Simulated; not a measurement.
A (001) slab of Al3Ru2 (I4/mmm (No. 139)), 10 planes, outer planes Al (top) and Al (bottom), with 10 atoms (Al6Ru4) in a surface cell of A = 9.620 Å², as cut from the bulk:

```
CELL_PARAMETERS angstrom
3.10156 0.00000 0.00000
0.00000 3.10156 0.00000
0.00000 0.00000 27.74825
ATOMIC_POSITIONS crystal
Al 0.50000 0.50000 0.27029
Ru 0.00000 0.00000 0.31578
Al 0.50000 0.50000 0.37063
Ru 0.00000 0.00000 0.42547
Al 0.50000 0.50000 0.47097
Al 0.00000 0.00000 0.52903
Ru 0.50000 0.50000 0.57453
Al 0.00000 0.00000 0.62937
Ru 0.50000 0.50000 0.68422
Al 0.00000 0.00000 0.72971
```

All numbers below come from DFT PBE, scalar-relativistic, plane waves, PAW. Cutoff 420 eV; k points 11×11×1 on the computed 10-atom cell (Γ-centred); Gaussian smearing, width 0.10 eV; no spin polarisation. The cell repeats along c with a dipole correction in the vacuum.

Against the same 10 atoms in the bulk, the slab as cut lies 1.570 eV higher and the relaxed slab 1.511 eV higher.

Task: Work out the surface energy before and after relaxation.

Result: The slab has two faces, so γ = (E_slab − N·E_bulk)/(2A), the mean of both. As cut: 1.570/(2 × 9.620) = 0.0816 eV/Å², and 1 eV/Å² = 16.02 J/m², so γ = 1.31 J/m². Relaxed: 1.511/(2 × 9.620) = 0.0785 eV/Å² = 1.26 J/m². Relaxation recovers 4 % of the cost of cutting.

Task: What is the ideal work of this cut, per area?

Result: Griffith's ideal work is 2γ: 2.61 J/m² if the new faces stay rigid, 2.52 J/m² if they relax. Other cuts parallel to this plane can cost less. One thickness was run, 10 planes, so γ can still shift with it.

Wall times, where recorded: PBE single point (2 runs, 5 to 10 atoms), 27 to 55 s each on one thread; PBE cell relaxation (5 atoms), 54 s on 2 threads; PBE relaxation (10 atoms), 3 min on one thread. They ran on AMD EPYC 7R43 (Zen 3) or Intel Xeon at 2.5 GHz (Skylake/Cascade Lake). Each time covers all that its run computed. The hosts were shared with other jobs. The program was a development build.
